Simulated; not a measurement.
# TaRu (P4/mmm): convergence with smearing width

Aim: find how far smearing width must go before the results for TaRu settle, at PBE. This setting moves, with any that are tied to it; all else stays.

Everything below comes from runs of the program. Logs are shortened: lines on timing, memory, paths and dates and some standing lists are left out, and cuts for length are marked.

## Step 1: The crystal as given

The structure is tetragonal, space group P4/mmm (No. 123). The conventional cell has a = 3.053 Å, b = 3.053 Å, c = 3.389 Å, α = 90.00°, β = 90.00°, γ = 90.00°. Around Ta (site symmetry 4/mmm) lie 8 Ru at 2.74 Å and 4 Ta at 3.05 Å. Ru (site symmetry 4/mmm) has 8 Ta at 2.74 Å and 4 Ru at 3.05 Å as nearest neighbours.

## Step 2: With smearing width 0.3 eV

File input.yaml:

```yaml
crystal:
  lattice:
    - [3.053, 0.0, 0.0]
    - [0.0, 3.053, 0.0]
    - [0.0, 0.0, 3.389]
  atoms:
    - { symbol: Ta, position: [0.5, 0.5, 0.5] }
    - { symbol: Ru, position: [0.0, 0.0, 0.0] }
kpoints:
  mp_grid: { grid: [9, 9, 8] }
scf:
  occupations: { method: fermi_dirac, width: 0.3 }
hamiltonian:
  xc: pbe
  pseudopotentials: { kind: all_electron, lapw: { basis_error: 0.001 } }
output:
  forces: true
  stress: true
  eigenvalues: true
```

Potentials or basis: all-electron LAPW, scalar-relativistic.

On the command line:

```bash
dft run input.yaml --threads 1 --pin off --max-ram 3072MiB --backend cpu --events-out ev --progress --plain --runs-dir out
```

Run time: 76 s. Hardware: 1 thread of Intel Xeon at 2.50GHz (Skylake/Cascade Lake), shared host; peak memory 0.5 GiB.

Results:

```yaml
Free_energy: -547865.1708 eV
Pressure: 4.6 GPa
Band_gap_on_the_k_mesh: none (metal or under the smearing width)
```

## Step 3: With smearing width 0.2 eV

Edit input.yaml of step 2 so:

```diff
@@ -11,3 +11,3 @@
 scf:
-  occupations: { method: fermi_dirac, width: 0.3 }
+  occupations: { method: fermi_dirac, width: 0.2 }
 hamiltonian:
```

Potentials or basis: all-electron LAPW, scalar-relativistic.

On the command line:

```bash
dft run input.yaml --threads 1 --pin off --max-ram 3072MiB --backend cpu --events-out ev --progress --plain --runs-dir out
```

Wall time 81 s (1 thread of Intel Xeon at 2.50GHz (Skylake/Cascade Lake), shared host); peak memory 0.5 GiB.

Results:

| Property | Result |
| --- | --- |
| Free energy | -547865.0240 eV |
| Pressure | 3.8 GPa |
| Band gap on the k mesh | none (metal or under the smearing width) |

## Step 4: With smearing width 0.15 eV

Edit input.yaml of step 3 so:

```diff
@@ -11,3 +11,3 @@
 scf:
-  occupations: { method: fermi_dirac, width: 0.2 }
+  occupations: { method: fermi_dirac, width: 0.15 }
 hamiltonian:
```

On the command line:

```bash
dft run input.yaml --threads 1 --pin off --max-ram 3072MiB --backend cpu --events-out ev --progress --plain --runs-dir out
```

It took 78 s on 1 thread of Intel Xeon at 2.50GHz (Skylake/Cascade Lake), shared host; peak memory 0.49 GiB.

What came out:

```
Free energy            : -547864.9701 eV
Pressure               : 3.6 GPa
Band gap on the k mesh : none (metal or under the smearing width)
```

## Step 5: With smearing width 0.1 eV

Edit input.yaml of step 4 so:

```diff
@@ -11,3 +11,3 @@
 scf:
-  occupations: { method: fermi_dirac, width: 0.15 }
+  occupations: { method: fermi_dirac, width: 0.1 }
 hamiltonian:
```

On the command line:

```bash
dft run input.yaml --threads 1 --pin off --max-ram 3072MiB --backend cpu --events-out ev --progress --plain --runs-dir out
```

Run time: 76 s. Hardware: 1 thread of Intel Xeon at 2.50GHz (Skylake/Cascade Lake), shared host; peak memory 0.49 GiB.

What came out:

```
Free energy            : -547864.9291 eV
Pressure               : 3.4 GPa
Band gap on the k mesh : none (metal or under the smearing width)
```

## Step 6: With smearing width 0.05 eV

Edit input.yaml of step 5 so:

```diff
@@ -11,3 +11,3 @@
 scf:
-  occupations: { method: fermi_dirac, width: 0.1 }
+  occupations: { method: fermi_dirac, width: 0.05 }
 hamiltonian:
```

Potentials or basis: all-electron LAPW, scalar-relativistic.

On the command line:

```bash
dft run input.yaml --threads 1 --pin off --max-ram 3072MiB --backend cpu --events-out ev --progress --plain --runs-dir out
```

Run time: 70 s. Hardware: 1 thread of Intel Xeon at 2.50GHz (Skylake/Cascade Lake), shared host; peak memory 0.49 GiB.

What came out:

```
Free energy            : -547864.9010 eV
Pressure               : 3.4 GPa
Band gap on the k mesh : none (metal or under the smearing width)
```

## Step 7: With smearing width 0.025 eV

Edit input.yaml of step 6 so:

```diff
@@ -11,3 +11,3 @@
 scf:
-  occupations: { method: fermi_dirac, width: 0.05 }
+  occupations: { method: fermi_dirac, width: 0.025 }
 hamiltonian:
```

On the command line:

```bash
dft run input.yaml --threads 1 --pin off --max-ram 3072MiB --backend cpu --events-out ev --progress --plain --runs-dir out
```

Run time: 73 s. Hardware: 1 thread of Intel Xeon at 2.50GHz (Skylake/Cascade Lake), shared host; peak memory 0.49 GiB.

The run converged. Its results:

| Property | Result |
| --- | --- |
| Free energy | -547864.8926 eV |
| Pressure | 3.4 GPa |
| Band gap on the k mesh | none (metal or under the smearing width) |

## Step 8: With smearing width 0.01 eV

Edit input.yaml of step 7 so:

```diff
@@ -11,3 +11,3 @@
 scf:
-  occupations: { method: fermi_dirac, width: 0.025 }
+  occupations: { method: fermi_dirac, width: 0.01 }
 hamiltonian:
```

Potentials or basis: all-electron LAPW, scalar-relativistic.

On the command line:

```bash
dft run input.yaml --threads 1 --pin off --max-ram 3072MiB --backend cpu --events-out ev --progress --plain --runs-dir out
```

The log of the run:

```text
Warning: RAYON_NUM_THREADS=1 ignored (pool sized by the plan → 1); use --threads N
LAPW: plane waves up to 8.488 Å⁻¹, error target 1.0e-3 eV per atom; small_component_spin mean_spin; Ru in spheres of 1.339 Å, 26 of its electrons in bands, Dirac shells []; Ta in spheres of 1.405 Å, 43 of its electrons in bands, Dirac shells [] (how accurate: hamiltonian.pseudopotentials.lapw.basis_error, Limitations)
Engine: dft, x86_64-unknown-linux-gnu
Pseudopotentials: kind: all_electron
Pseudopotential: Ta, LAPW, valence charge 43, lapw/all_electron/scalar/gaussian/Ta, Koelling and Harmon's equation, gaussian nucleus
Pseudopotential: Ru, LAPW, valence charge 26, lapw/all_electron/scalar/gaussian/Ru, Koelling and Harmon's equation, gaussian nucleus
Functional definition: PBE
  parameter kappa = 0.804
  parameter beta = 0.06672455060314922
  exchange = pbe_x(kappa = kappa, mu = beta*pi^2/3)
  correlation = pbe_c(beta = beta)
Crystal: 2 atoms, lattice volume = 31.588 Å³
Basis set: ecut = 274.5145425493544 eV, 329 PW (Γ), exchange–correlation at level 2
Bands: 42, of which v1, the nominal top of the filled ones, is band 35 counted from 1 (34 counted from 0)
Symmetry: 16 space group operations
Space group: P4/mmm (ITA 123), of the structure as read, at distance tolerance 3.2e-5 Å
k-points: 75 of 648
Non-local potential: Ta, projectors of the file, none
Non-local potential: Ru, projectors of the file, none
Initial density: superposition of atomic densities (chi_scale 0.1, normalization cell, long waves kept (reshape's long-wave potential 0.00 eV rms))
Initial wavefunctions: plane waves of lowest kinetic energy (no species holds an atomic orbital)
Functional: x = pbe(κ = 0.804, μ = 0.2195149727645171), c = pbe(β = 0.06672455060314922)
iter 1 solved again at ethr=1.42e-3 eV; its pass at ethr=1.00e-1 eV (dr2=9.81e-1 eV) is discarded
SCF iter   1: F=—  HF=-547865.822080 eV  |F-HF|=—  |Δ(HF+E_count)|=         —  Δρ=5.51e-2  dr2=9.82e-1  ethr=1.42e-3  ⟨swp⟩=2.0  Hψ=19269  notcnv=0
preconditioner: auto → Kerker (q_TF=auto, 3.108 Å⁻¹)  [metal: Δε(μ)=0.018 eV  Ē_g=21.054 eV  σ=0.010 eV  W_gap=0.39  n_scr=18 (ndim 8)  ℏωp=38.0 eV  f_vac=0.000  D(μ)=4.15/eV (n_scr^D=64)]
SCF iter   2: F=—  HF=-547866.104433 eV  |F-HF|=—  |Δ(HF+E_count)|=   2.82e-1  Δρ=7.61e-2  dr2=3.50e0  ethr=1.42e-3  ⟨swp⟩=2.5  Hψ=9646  notcnv=0
SCF iter   3: F=—  HF=-547864.974498 eV  |F-HF|=—  |Δ(HF+E_count)|=    1.13e0  Δρ=2.47e-2  dr2=2.93e-1  ethr=1.42e-3  ⟨swp⟩=2.0  Hψ=8850  notcnv=0
iter 4 solved again at ethr=3.08e-5 eV; its pass at ethr=4.24e-4 eV (dr2=2.12e-2 eV) is discarded
SCF iter   4: F=—  HF=-547864.898701 eV  |F-HF|=—  |Δ(HF+E_count)|=   7.58e-2  Δρ=7.38e-3  dr2=2.12e-2  ethr=3.08e-5  ⟨swp⟩=2.0  Hψ=15856  notcnv=0
SCF iter   5: F=—  HF=-547864.889420 eV  |F-HF|=—  |Δ(HF+E_count)|=         —  Δρ=5.41e-3  dr2=8.45e-3  ethr=3.08e-5  ⟨swp⟩=2.0  Hψ=9690  notcnv=0
the basis was enlarged: its passes take 377.9 KiB over the memory plan, 1 of 1 planned eigensolver slots
SCF iter   6: F=—  HF=-547864.893264 eV  |F-HF|=—  |Δ(HF+E_count)|=   3.84e-3  Δρ=3.52e-3  dr2=4.90e-3  ethr=1.22e-5  ⟨swp⟩=2.0  Hψ=9764  notcnv=0
SCF iter   7: F=—  HF=-547864.891221 eV  |F-HF|=—  |Δ(HF+E_count)|=   2.04e-3  Δρ=2.54e-3  dr2=3.46e-3  ethr=7.10e-6  ⟨swp⟩=2.0  Hψ=8874  notcnv=0
SCF iter   8: F=—  HF=-547864.890068 eV  |F-HF|=—  |Δ(HF+E_count)|=   1.15e-3  Δρ=4.55e-4  dr2=4.53e-5  ethr=5.02e-6  ⟨swp⟩=2.0  Hψ=9227  notcnv=0
SCF iter   9: F=—  HF=-547864.890063 eV  |F-HF|=—  |Δ(HF+E_count)|=   5.14e-6  Δρ=1.72e-4  dr2=7.97e-6  ethr=6.56e-8  ⟨swp⟩=2.0  Hψ=9282  notcnv=0
SCF iter  10: F=—  HF=-547864.890066 eV  |F-HF|=—  |Δ(HF+E_count)|=   2.64e-6  Δρ=1.62e-4  dr2=1.55e-5  ethr=1.16e-8  ⟨swp⟩=2.0  Hψ=9281  notcnv=0  recentre
SCF iter  11: F=—  HF=-547864.890062 eV  |F-HF|=—  |Δ(HF+E_count)|=   3.57e-6  Δρ=4.23e-5  dr2=7.74e-7  ethr=1.16e-8  ⟨swp⟩=2.0  Hψ=9281  notcnv=0
SCF iter  12: F=-547864.890062 eV  HF=-547864.890062 eV  |F-HF|=5.11e-8  |Δ(HF+E_count)|=   3.00e-8  Δρ=1.04e-5  dr2=6.64e-8  ethr=1.12e-9  ⟨swp⟩=2.0  Hψ=9281  notcnv=0
SCF 1 converged in 12 iterations: F = -547864.890062 eV  dr2 = 6.64e-8
SCF converged after 12 iterations
Free energy (F): -547864.890062 eV
Harris-Foulkes:  -547864.890062 eV  (|F-HF|=5.11e-8)
Internal energy: -547864.889107 eV  (E = F + TS)
E sigma→0 (E₀):  -547864.889585 eV
Entropy (-TS):   -0.000955 eV (-0.477 meV/atom)
Fermi energy:    25.982667 eV
--- Per-component energies (eV) ---
  E_band       = -6531.948331
  E_kinetic    = 602149.677521
  E_xc         = -12265.383396
  E_electrostatic = -1137749.183232  (all electrons and nuclei)
  E_smearing   = -0.000955  (= −TS)
  E_closure    = 0.000000  (closes the sum)
  E_atoms      = -547845.313447  (free atoms, spherical and without spin; not in F)
  Σ components = -547864.890062   (vs F -547864.890062, Δ=0.00e0)
  Basis errors (estimates in eV, not in F): energy 2.6e-4 per atom: plane waves 2.2e-4 (1.1e-4 summed), levels above the bands 0.0e0, relativity 6.3e-8, radial functions 4.1e-5, core shells 9.7e-7; eigenvalues (radial functions only) 4.3e-6; not estimated: angular momenta, meshes, grids; target (lapw.basis_error) 1.0e-3; muffin-tin radii Ru 1.339 Å, Ta 1.405 Å
--- Forces (eV/Å), atoms counted from 1 ---
  atom   1  Ta    -0.00000000     0.00000000     0.00000000
  atom   2  Ru    -0.00000000     0.00000000     0.00000000
  max |Σ_I F_I| component: 1.58e-29 eV/Å
--- Stress (GPa, compression-positive) ---
        2.874059       0.000000       0.000000
        0.000000       2.874059       0.000000
        0.000000       0.000000       4.329174
  P = ⅓ Tr σ = 3.3591 GPa (33.591 kbar)
--- Band table (eV; the first three rows and the last of 75) ---
  k-point 0: bands = ["-369.8362", "-369.8362", "-369.8353", "-243.8256", "-243.8183", "-243.7959", "-243.7959", "-243.7721", "-191.4027", "-191.3944", "-191.3921", "-191.3828", "-191.3828", "-47.0125", "-42.4625", "-17.0174", "-16.9676", "-16.9676", "-8.8919", "-8.7565", "-8.7565", "5.7188", "5.7197", "5.7197", "5.7287", "5.7357", "5.7357", "5.7382", "17.2712", "20.0800", "20.3037", "23.5653", "23.5653", "24.4153", "26.3833", "27.7210", "30.2650", "30.3688", "30.3688", "32.4215", "35.2325", "35.2325"]
  k-point 1: bands = ["-369.8362", "-369.8362", "-369.8353", "-243.8256", "-243.8183", "-243.7959", "-243.7959", "-243.7721", "-191.4027", "-191.3944", "-191.3921", "-191.3828", "-191.3828", "-47.0118", "-42.4624", "-17.0223", "-16.9659", "-16.9659", "-8.9213", "-8.7582", "-8.7582", "5.7170", "5.7200", "5.7200", "5.7281", "5.7360", "5.7360", "5.7378", "17.5718", "20.2837", "20.4537", "23.6113", "23.6113", "24.4971", "26.0297", "27.6706", "29.5923", "29.5923", "30.0904", "31.6044", "36.3421", "36.3421"]
  k-point 2: bands = ["-369.8362", "-369.8362", "-369.8353", "-243.8256", "-243.8183", "-243.7959", "-243.7959", "-243.7721", "-191.4027", "-191.3944", "-191.3921", "-191.3828", "-191.3828", "-47.0100", "-42.4621", "-17.0340", "-16.9617", "-16.9617", "-8.9917", "-8.7622", "-8.7622", "5.7128", "5.7204", "5.7204", "5.7265", "5.7368", "5.7370", "5.7370", "18.4124", "20.7842", "20.8907", "23.7550", "23.7550", "24.7134", "25.1428", "27.3436", "28.2588", "28.2588", "29.6581", "30.1226", "38.6475", "38.6475"]
  k-point 74: bands = ["-369.8362", "-369.8362", "-369.8353", "-243.8256", "-243.8183", "-243.7959", "-243.7959", "-243.7721", "-191.4027", "-191.3944", "-191.3920", "-191.3828", "-191.3828", "-46.9849", "-42.4185", "-17.0970", "-17.0956", "-17.0257", "-9.1518", "-9.1489", "-8.9973", "5.7155", "5.7156", "5.7212", "5.7274", "5.7312", "5.7314", "5.7497", "22.0669", "22.2509", "22.5012", "22.9784", "23.2889", "23.3192", "25.5546", "26.3215", "29.6388", "30.7009", "33.7971", "33.8200", "35.6259", "35.9361"]
```

Wall time 75 s (1 thread of Intel Xeon at 2.50GHz (Skylake/Cascade Lake), shared host); peak memory 0.49 GiB.

Results:

| Quantity | Value |
| --- | --- |
| Free energy | -547864.8901 eV |
| Pressure | 3.4 GPa |
| Band gap on the k mesh | none (metal or under the smearing width) |

## Step 9: The series at a glance

```
smearing width  energy less the tightest run, at zero smearing (meV/atom)  pressure (GPa)  SCF cycles  CPU time (s)  peak memory (GiB)
        0.3 eV                                                     -10.87            4.56          13            76                0.5
        0.2 eV                                                      -6.79            3.84          13            81                0.5
       0.15 eV                                                      -4.67            3.60          13            78               0.49
        0.1 eV                                                      -2.46            3.45          12            76               0.49
       0.05 eV                                                      -0.42            3.37          12            70               0.49
      0.025 eV                                                       0.01            3.37          12            73               0.49
       0.01 eV                                                       0.00            3.36          12            75               0.49
```

Against the tightest run, the energy stays within 1 meV/atom from 0.05 eV on; the pressure stays within 0.1 GPa from 0.1 eV on. Narrower smearing needs a denser k mesh, so at a fixed mesh the narrowest width isn't the most accurate. The tightest run that finished is the yardstick and may itself not be fully converged.
